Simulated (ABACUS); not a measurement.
# Pd (Fm-3m) in ABACUS: further runs, part 3 of 3

ABACUS 3.10.1. Earlier steps stand in the parts before.

## 4. Single point, BLYP

Input file run_abacus.py:

```python
"""ABACUS run from a structure file: ASE reads it, the script writes STRU, KPT and INPUT."""
import re
import subprocess
from ase.io import read
from ase.units import Bohr

atoms = read("POSCAR")
atoms = atoms[(-atoms.numbers).argsort(kind="stable")]  # ABACUS lists atoms element by element
pseudo = {'Pd': 'Pd.upf'}
orbital = {}
magmoms = None
kmesh = [10, 10, 10]
params = {
    'suffix': 'Pd',
    'calculation': 'scf',
    'basis_type': 'pw',
    'pseudo_dir': './',
    'symmetry': 1,
    'dft_functional': 'GGA_X_B88+GGA_C_LYP',
    'ecutwfc': 82,
    'pseudo_rcut': 10,
    'nspin': 1,
    'nbands': 19,
    'ks_solver': 'dav',
    'smearing_method': 'fd',
    'smearing_sigma': 0.00367493,
    'scf_thr': 1e-08,
    'scf_nmax': 100,
    'mixing_type': 'broyden',
    'mixing_beta': 0.7,
    'cal_force': 1,
    'cal_stress': 1,
    'out_chg': 1,
    'kpar': 4,
}

symbols = atoms.get_chemical_symbols()
elements = list(dict.fromkeys(symbols))
lines = ["ATOMIC_SPECIES"] + [f"{e} {atoms.get_masses()[symbols.index(e)]:.4f} {pseudo[e]}" for e in elements]
if orbital:
    lines += ["", "NUMERICAL_ORBITAL"] + [orbital[e] for e in elements]
lines += ["", "LATTICE_CONSTANT", f"{1 / Bohr:.10f}", "", "LATTICE_VECTORS"]
lines += [" ".join(f"{x:.10f}" for x in v) for v in atoms.cell]
lines += ["", "ATOMIC_POSITIONS", "Direct"]
for e in elements:
    lines += ["", e, "0.0", str(symbols.count(e))]
    for i, p in enumerate(atoms.get_scaled_positions(wrap=False)):
        if symbols[i] == e:
            mag = "" if magmoms is None else " mag " + " ".join(str(x) for x in (magmoms[i] if isinstance(magmoms[i], list) else [magmoms[i]]))
            lines.append(" ".join(f"{x:.10f}" for x in p) + " 1 1 1" + mag)
open("STRU", "w").write("\n".join(lines) + "\n")
open("KPT", "w").write("K_POINTS\n0\nGamma\n%d %d %d 0 0 0\n" % tuple(kmesh))
open("INPUT", "w").write("INPUT_PARAMETERS\n" + "".join(f"{k:<20s}{v}\n" for k, v in params.items()))

done = subprocess.run(['mpirun', '-np', '4', 'abacus'])
if done.returncode:
    raise SystemExit(done.returncode)
log = open("OUT.Pd/running_scf.log").read()
print("final energy (eV):", re.findall(r"FINAL_ETOT_IS (\S+)", log))
```

Input file POSCAR:

```
Pd
1.0
    0.0000000000      1.9465000000      1.9465000000
    1.9465000000      0.0000000000      1.9465000000
    1.9465000000      1.9465000000      0.0000000000
Pd
1
Direct
    0.0000000000      0.0000000000      0.0000000000
```

Potentials or basis: unnamed-code NC PBE, plane waves.

On the command line:

```
> OMP_NUM_THREADS=1 python run_abacus.py > log
```

running log:

```text
[... set-up lines left out ...]
 PW ALGORITHM --------------- ION=   1  ELEC=   1--------------------------------

 Density error is 0.224264133683
                          Error Threshold = 0.01
----------------------------------------------------------
     Energy           Rydberg                 eV
----------------------------------------------------------
 E_KohnSham     -270.5704172733      -3681.2993851551
 E_Harris       -276.2588603525      -3758.6946237802
 E_Fermi        1.6239598285         22.0951069907
----------------------------------------------------------

 PW ALGORITHM --------------- ION=   1  ELEC=   2--------------------------------

 Density error is 0.124739478992
                          Error Threshold = 0.0012459118538
----------------------------------------------------------
     Energy           Rydberg                 eV
----------------------------------------------------------
 E_KohnSham     -270.6304745363      -3682.1165061373
 E_Harris       -266.5219804354      -3626.2175761666
 E_Fermi        1.4078313831         19.1545286338
----------------------------------------------------------

 PW ALGORITHM --------------- ION=   1  ELEC=   3--------------------------------

 Density error is 0.000673217437261
                          Error Threshold = 0.000692997105512
----------------------------------------------------------
     Energy           Rydberg                 eV
----------------------------------------------------------
 E_KohnSham     -270.6571161408      -3682.4789837631
 E_Harris       -270.8970421910      -3685.7433451438
 E_Fermi        1.5013475345         20.4268811471
----------------------------------------------------------

 PW ALGORITHM --------------- ION=   1  ELEC=   4--------------------------------

 Density error is 1.8086244979e-05
                          Error Threshold = 3.74009687367e-06
----------------------------------------------------------
     Energy           Rydberg                 eV
----------------------------------------------------------
 E_KohnSham     -270.6573969743      -3682.4828046991
 E_Harris       -270.6744318887      -3682.7145765988
 E_Fermi        1.4946208026         20.3353592650
----------------------------------------------------------

 PW ALGORITHM --------------- ION=   1  ELEC=   5--------------------------------

 Density error is 1.71639688706e-05
                          Error Threshold = 1.00479138772e-07
----------------------------------------------------------
     Energy           Rydberg                 eV
----------------------------------------------------------
 E_KohnSham     -270.6573877987      -3682.4826798576
 E_Harris       -270.6743139380      -3682.7129717977
 E_Fermi        1.4946172310         20.3353106703
----------------------------------------------------------

 PW ALGORITHM --------------- ION=   1  ELEC=   6--------------------------------

 Density error is 2.03336012016e-06
                          Error Threshold = 9.53553826146e-08
----------------------------------------------------------
     Energy           Rydberg                 eV
----------------------------------------------------------
 E_KohnSham     -270.6573910380      -3682.4827239306
 E_Harris       -270.6411386694      -3682.2615991115
 E_Fermi        1.4940642753         20.3277873230
----------------------------------------------------------

 PW ALGORITHM --------------- ION=   1  ELEC=   7--------------------------------

 Density error is 4.67928160269e-07
                          Error Threshold = 1.1296445112e-08
----------------------------------------------------------
     Energy           Rydberg                 eV
----------------------------------------------------------
 E_KohnSham     -270.6573910065      -3682.4827235018
 E_Harris       -270.6498724074      -3682.3804277139
 E_Fermi        1.4942557454         20.3303924069
----------------------------------------------------------

 PW ALGORITHM --------------- ION=   1  ELEC=   8--------------------------------

 Density error is 8.87625180102e-09
                          Error Threshold = 2.59960089038e-09
----------------------------------------------------------
     Energy           Rydberg                 eV
----------------------------------------------------------
 E_KohnSham     -270.6573910688      -3682.4827243505
 E_KS(sigma->0) -270.6568467220      -3682.4753181320
 E_Harris       -270.6563523739      -3682.4685921815
 E_band         -9.3005317787        -126.5402266198
 E_one_elec     -78.4132563387       -1066.8670849415
 E_Hartree      51.8083689556        704.8890218824
 E_xc           -42.1273806915       -573.1724192194
 E_Ewald        -201.9240343006      -2747.3174296350
 E_entropy(-TS) -0.0010886936        -0.0148124370
 E_descf        0.0000000000         0.0000000000
 E_exx          0.0000000000         0.0000000000
 E_Fermi        1.4943947147         20.3322831815
----------------------------------------------------------

 charge density convergence is achieved
 final etot is -3682.4827244 eV
 EFERMI = 20.332283181 eV

 STATE ENERGY(eV) AND OCCUPATIONS    NSPIN == 1
 1/12 kpoint (Cartesian) = 0.0000 0.0000 0.0000 (1243 pws)
       1       -63.7355     0.00200000
       2       -29.2370     0.00200000
       3       -29.2370     0.00200000
       4       -29.2370     0.00200000
       5        13.3216     0.00200000
       6        17.4725     0.00200000
       7        17.4725     0.00200000
       8        17.4725     0.00200000
       9        19.0712     0.00200000
      10        19.0712     0.00200000
      11        37.6590        0.00000
      12        42.2016        0.00000
      13        42.2016        0.00000
      14        42.2016        0.00000
      15        48.2271        0.00000
      16        50.8623        0.00000
      17        50.8623        0.00000
      18        50.8623        0.00000
      19        55.5755        0.00000

 2/12 kpoint (Cartesian) = 0.025687 0.025687 0.025687 (1249 pws)
       1       -63.7303      0.0160000
       2       -29.2773      0.0160000
       3       -29.2427      0.0160000
       4       -29.2427      0.0160000
       5        13.6799      0.0160000
       6        17.3595      0.0160000
       7        17.5910      0.0160000
       8        17.5910      0.0160000
       9        19.0209      0.0160000
      10        19.0209      0.0160000
      11        37.9994        0.00000
      12        40.3867        0.00000
      13        42.6174        0.00000
      14        42.6174        0.00000
      15        48.2759        0.00000
      16        49.8581        0.00000
      17        49.8581        0.00000
      18        51.0188        0.00000
      19        55.1404        0.00000

 3/12 kpoint (Cartesian) = 0.051374 0.051374 0.051374 (1266 pws)
       1       -63.7166      0.0160000
       2       -29.3822      0.0160000
       3       -29.2577      0.0160000
       4       -29.2577      0.0160000
       5        14.5704      0.0160000
       6        17.2711      0.0160000
       7        17.7706      0.0160000
       8        17.7706      0.0160000
       9        19.0591      0.0160000
      10        19.0591      0.0160000
      11        36.7595        0.00000
      12        38.8935        0.00000
      13        43.6117        0.00000
      14        43.6117        0.00000
      15        46.2641        0.00000
      16        47.5079        0.00000
      17        47.5079        0.00000
      18        55.0222        0.00000
      19        55.0222        0.00000

 4/12 kpoint (Cartesian) = 0.077061 0.077061 0.077061 (1254 pws)
       1       -63.6996      0.0160000
       2       -29.5104      0.0160000
       3       -29.2762      0.0160000
       4       -29.2762      0.0160000
       5        15.1659      0.0160000
       6        17.6905      0.0160000
       7        17.6905      0.0160000
       8        18.1318      0.0160000
       9        19.4941      0.0160000
      10        19.4941      0.0160000
      11        33.1404        0.00000
      12        38.3309        0.00000
      13        43.5452        0.00000
      14        43.5452        0.00000
      15        46.4033        0.00000
      16        46.4033        0.00000
      17        46.9578        0.00000
      18        55.5067        0.00000
      19        55.5067        0.00000

 5/12 kpoint (Cartesian) = 0.10275 0.10275 0.10275 (1251 pws)
       1       -63.6859      0.0160000
       2       -29.6130      0.0160000
       3       -29.2911      0.0160000
       4       -29.2911      0.0160000
       5        15.1317      0.0160000
       6        17.5040      0.0160000
       7        17.5040      0.0160000
       8        20.0491      0.0159447
       9        20.0491      0.0159447
      10        20.1613      0.0154927
      11        29.5740    8.53477e-83
      12        37.4449        0.00000
      13        41.9516        0.00000
      14        41.9516        0.00000
      15        47.3286        0.00000
      16        47.3286        0.00000
      17        49.5933        0.00000
      18        56.3318        0.00000
      19        56.3318        0.00000

 6/12 kpoint (Cartesian) = 0.12844 0.12844 0.12844 (1224 pws)
       1       -63.6806     0.00800000
       2       -29.6519     0.00800000
       3       -29.2968     0.00800000
       4       -29.2968     0.00800000
       5        15.0626     0.00800000
       6        17.4227     0.00800000
       7        17.4227     0.00800000
       8        20.2940     0.00546205
       9        20.2940     0.00546205
      10        21.5862    1.02781e-13
      11        27.6513    2.14172e-66
      12        37.0915        0.00000
      13        41.2673        0.00000
      14        41.2673        0.00000
      15        47.7980        0.00000
      16        47.7980        0.00000
      17        51.4467        0.00000
      18        56.8318        0.00000
      19        56.8318        0.00000

[... levels at 6 further k points ...]

------------------------------------------------------------------------------------------
 TOTAL-FORCE (eV/Angstrom)
------------------------------------------------------------------------------------------
                       Pd1         0.0000000000         0.0000000000         0.0000000000
------------------------------------------------------------------------------------------

----------------------------------------------------------------
 TOTAL-STRESS (KBAR)
----------------------------------------------------------------
       181.9094554253        -0.0000000000        -0.0000000000
        -0.0000000000       181.9094554253         0.0000000000
        -0.0000000000         0.0000000000       181.9094554253
----------------------------------------------------------------
 TOTAL-PRESSURE: 181.909455 KBAR

 --------------------------------------------
 !FINAL_ETOT_IS -3682.4827243505451406 eV
 --------------------------------------------
```

It took 9.1 s on 4 MPI ranks of Intel Xeon Platinum 8259CL at 2.50GHz (Skylake/Cascade Lake), shared host; peak memory 0.36 GiB.

What came out:

* Free energy: -3682.4827 eV
* Pressure: 18.2 GPa
* Band gap on the k mesh: none (metal or under the smearing width)

Levels at points of the mesh, in eV from the Fermi level:
```
           k point  band 5  band 6  band 7  band 8  band 9  band 10  band 11  band 12  band 13  band 14
(0.00, 0.00, 0.00)   -7.01   -2.86   -2.86   -2.86   -1.26    -1.26    17.33    21.87    21.87    21.87
(0.50, 0.50, 0.50)   -5.27   -2.91   -2.91   -0.04   -0.04     1.25     7.32    16.76    20.94    20.94
(0.50, 0.50, 0.00)   -5.36   -5.10   -0.08    0.29    0.29     3.53    10.81    13.25    13.25    21.82
```

Caveat: so large a pressure means that the cell lies far from this level's equilibrium, or that cutoff or potentials fall short; the potentials were made for another functional, which shifts forces and pressure.

## 5. Summary

```tsv
level	potentials or basis	k mesh	cutoff (eV)	SCF threshold on the density	eigensolver	orbital files	gap on the mesh (eV)	pressure (GPa)
TASK	SG15 ONCV 1.2 PBE, plane waves	8 × 8 × 8	1293	1e-08	dav	-	none	505.1
SCAN	SG15 ONCV 1.2 PBE, DZP LCAO (the cutoffs set its grid)	9 × 9 × 9	1361	1e-07	genelpa	Pd Pd_confined-atom_7au_2s2p2d1f.orb	none	-10.6
BLYP	unnamed-code NC PBE, plane waves	10 × 10 × 10	1116	1e-08	dav	-	none	18.2
```

Alike in all rows: task single point; no spin polarisation; cell as given; smearing fermi-dirac 0.05 eV.

Caveats: the potentials were made for another functional, which shifts forces and pressure; the pressure on the cell as given is tens of GPa (some runs); the atomic orbitals were generated for these runs and aren't a published set (some runs); the basis of atomic orbitals isn't converged, which shifts pressures, moduli and gaps (some runs); so large a pressure means that the cell lies far from this level's equilibrium, or that cutoff or potentials fall short (some runs).

Total energies depend on the potentials used, so only differences within one code and one set of settings carry meaning.
